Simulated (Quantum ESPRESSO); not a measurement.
**ErBi under changes of volume**

One of the cells (28.998 Å³/atom); the others are scaled copies at fixed shape and fractional positions:

```
Bi Er
1.0
     0.00000    3.07224    3.07224
     3.07224    0.00000    3.07224
     3.07224    3.07224    0.00000
Bi Er
1 1
Direct
  0.00000 0.00000 0.00000
  0.50000 0.50000 0.50000
```

* Program: Quantum ESPRESSO 7.5
* Functional: rev-vdW-DF2
* Potentials or basis: SSSP 1.3 efficiency PBE
* Cutoff: 748 eV
* Density cutoff: 5987 eV
* k mesh: 4 × 4 × 4
* Occupations: fermi-dirac, width 0.05 eV
* Spin: collinear spin, ferromagnetic start
* Starting moments: [0.0, 3.0] μB

```tsv
volume (Å³/atom)	energy over the lowest point (meV/atom)	pressure (GPa)	moment (μB per cell)
27.814	175.83	7.4	2.55
28.406	0.00	6.2	2.60
28.998	481.63	4.5	0.13
30.181	481.68	2.1	0.19
30.773	?	?	?
```

What does the run at 30.773 Å³/atom give?

Energy over the lowest point 100.88 meV/atom; pressure 1.1 GPa; moment 2.58 μB per cell.

The energies don't lie on one smooth curve, so no fit is given. The run at 27.814 Å³/atom lies farthest off, from a change of basis, grid or state.

Energies are extrapolated to zero smearing.

Caveats: all runs use coarse meshes; the potentials were made for another functional, which shifts forces and pressure; the magnetic or orbital state may not be the lowest; without U or exact exchange the f levels are misplaced, which can close gaps and shift moments and volumes.

Time and hardware: 5 timed runs behind this (rev-vdW-DF2 single point; inputs of 2 atoms) took 5.6 to 8 min of wall time each (median 6.1 min), on one thread of Arm Neoverse V2. Launch command: `OMP_NUM_THREADS=1 pw.x -in pw.in > pw.out`. The hosts were shared with other jobs.
